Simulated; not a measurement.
Cs2ZrF6: input and output

Input file of the program:

```yaml
crystal:
  lattice:
    - [3.248185, 5.626019, 0.0]
    - [-3.248185, 5.626019, 0.0]
    - [0.0, 0.0, 5.077506]
  atoms:
    - { symbol: Zr, position: [0.0, 0.0, 0.0] }
    - { symbol: F, position: [0.16, 0.68, 0.198] }
    - { symbol: F, position: [0.16, 0.16, 0.198] }
    - { symbol: F, position: [0.68, 0.16, 0.198] }
    - { symbol: F, position: [0.84, 0.32, 0.802] }
    - { symbol: F, position: [0.32, 0.84, 0.802] }
    - { symbol: F, position: [0.84, 0.84, 0.802] }
    - { symbol: Cs, position: [0.3333, 0.3334, 0.692] }
    - { symbol: Cs, position: [0.6667, 0.6666, 0.308] }
  symmetry: { tolerance: 0.0003 }
kpoints:
  mp_grid: { grid: [5, 5, 5], shift: [0, 0, 0] }
  band_path:
    path:
      - [0.0, 0.0, 0.0]
      - [0.49999996, 0.50000001, 0.0]
      - [0.33333331, 0.66666672, 0.0]
      - [0.0, 0.0, 0.0]
      - [0.0, 0.0, 0.5]
      - [0.49999996, 0.50000001, 0.5]
      - [0.33333331, 0.66666672, 0.5]
      - [0.0, 0.0, 0.5]
      - [0.49999996, 0.50000001, 0.5]
      - [0.49999996, 0.50000001, 0.0]
      - [0.33333331, 0.66666672, 0.5]
    npoints: 6
magnetization:
  spin_polarized: false
scf:
  occupations: { method: fermi_dirac }
  lower_state_search: "off"
  max_iter: 200
hamiltonian:
  pseudopotentials: { kind: paw }
  xc: pbe
basis:
  ecutwfc: 420
  fft_grid_basis: typed
output:
  forces: true
  stress: true
  eigenvalues: true
  bader: true
  populations: true
  elf: true
  write_potential: true
  volumetric_format: npy
  dos:
    e_range: [-12, 8]
    de: 0.05
    projected: { site_lists: { Cs: [Cs], F: [F], Zr: [Zr] } }
checkpoint:
  read: saved_state
```

The saved state is an earlier solution for the same cell, perhaps on another mesh. 

Parts of the output:

```
SCF iter   1: F=—  Δρ=3.61e-4  dr2=1.41e-4
SCF iter   2: F=—  Δρ=1.90e-4  dr2=4.35e-5
SCF iter   3: F=—  Δρ=2.95e-5  dr2=2.48e-6
SCF iter   4: F=—  Δρ=3.70e-5  dr2=1.70e-6
SCF iter   5: F=-20389.4626 eV  Δρ=7.25e-6  dr2=4.89e-8
Free energy (F): -20389.4626 eV
Harris-Foulkes:  -20389.4626 eV  (|F-HF|=2.84e-7)
Internal energy: -20389.4626 eV  (E = F + TS)
E sigma→0 (E₀):  -20389.4626 eV
Fermi energy:    4.5614 eV
--- Forces (eV/Å), atoms counted from 1 ---
  atom   1  Zr     0.0000     0.0000     0.0000
  atom   2  F     -0.6238     0.3601     0.1946
  atom   3  F      0.0000    -0.7203     0.1946
  atom   4  F      0.6238     0.3601     0.1946
  atom   5  F      0.6238    -0.3601    -0.1946
  atom   6  F     -0.6238    -0.3601    -0.1946
  atom   7  F      0.0000     0.7203    -0.1946
  atom   8  Cs     0.0000     0.0000     0.0351
  atom   9  Cs     0.0000     0.0000    -0.0351
--- Stress (GPa, compression-positive) ---
       -2.1591       0.0000       0.0000
        0.0000      -2.1591       0.0000
        0.0000       0.0000       0.8326
  P = ⅓ Tr σ = -1.1619 GPa (-11.619 kbar)
--- Löwdin populations: 9 sites ---
  site symbol       q [e]
     0     Zr     10.2515
     1      F      7.5401
     2      F      7.5401
     3      F      7.5401
     4      F      7.5401
     5      F      7.5401
     6      F      7.5401
     7     Cs      8.1224
     8     Cs      8.1224
  spilling = 0.0036 (of n_electrons = 72.0000)
--- Bader charges: 9 sites ---
  site symbol  charge [e]  shift [e]
     0     Zr      2.7576     0.0012
     1      F     -0.7686     0.0002
     2      F     -0.7686     0.0002
     3      F     -0.7686     0.0002
     4      F     -0.7686     0.0002
     5      F     -0.7686     0.0002
     6      F     -0.7686     0.0002
     7     Cs      0.9271     0.0000
     8     Cs      0.9271     0.0000
```

Origin: a database entry at a rescaled volume.

Cost: the run behind this (9 atoms in its input) needed 54 s (wall time) on one thread (processor not recorded). The program was a development build.
